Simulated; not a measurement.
## Zn2InGaO5: which input changes reach the field gradients?

Cell: a Materials Project structure (computed, not necessarily an observed phase).

Space group P6_3/mmc (No. 194); a = 3.3461, c = 22.7455 Å, γ = 120.00°.

```csv
site,Wyckoff,site symmetry,x,y,z
Zn,4f,3m.,0.3333,0.6667,0.6354
In,2a,-3m.,0.0000,0.0000,0.5000
Ga,2b,-6m2,0.0000,0.0000,0.7500
O9,4f,3m.,0.3333,0.6667,0.5481
O10,4e,3m.,0.0000,0.0000,0.6622
O11,2d,-6m2,0.3333,0.6667,0.7500
```

One atom of each set is listed.

Reference run. Level of theory: DFT, PBE, plane waves and PAW, scalar-relativistic, 420 eV cutoff, Γ-centred 7×7×1 k-points, Fermi–Dirac smearing 0.02 eV.

It gives V_zz (10²¹ V/m²) O11 -10.44 (η 0.00), In 7.08 (η 0.00), Ga -4.81 (η 0.00), among others. Each of these runs changes the input as listed (caps on SCF iterations aside):

A. scf.convergence.dr2_threshold: not typed → 1e-14
B. scf.n_extra_bands: not typed → 2

Task: Which of these changes matter for the gradients?

Result: 

```tsv
run	O11 V_zz (η)	In V_zz (η)	Ga V_zz (η)	largest change of a gradient tensor, all atoms	note
A	-10.44 (0.00)	7.08 (0.00)	-4.81 (0.00)	0.00	converged
B	-10.44 (0.00)	7.08 (0.00)	-4.81 (0.00)	0.00	converged
```

None of them moves a gradient tensor by more than 0.01. Run A holds an SCF threshold far outside the usual range, which doesn't reach the result here.

On the reference run: Without spin–orbit coupling (the program notes it for In) the gradients can shift by some per cent, and by up to a factor of two, as the program warns.

Timing: 3 timed runs behind this (inputs of 18 atoms) took 16 to 23 s of wall time each, on one thread of Arm Neoverse V2. Launch command: `dft run input.yaml --threads 1 --pin off --max-ram 2560MiB --backend cpu --events-out ev --progress --plain --runs-dir out`. The hosts were shared, so the times are rough. The program was a development build.
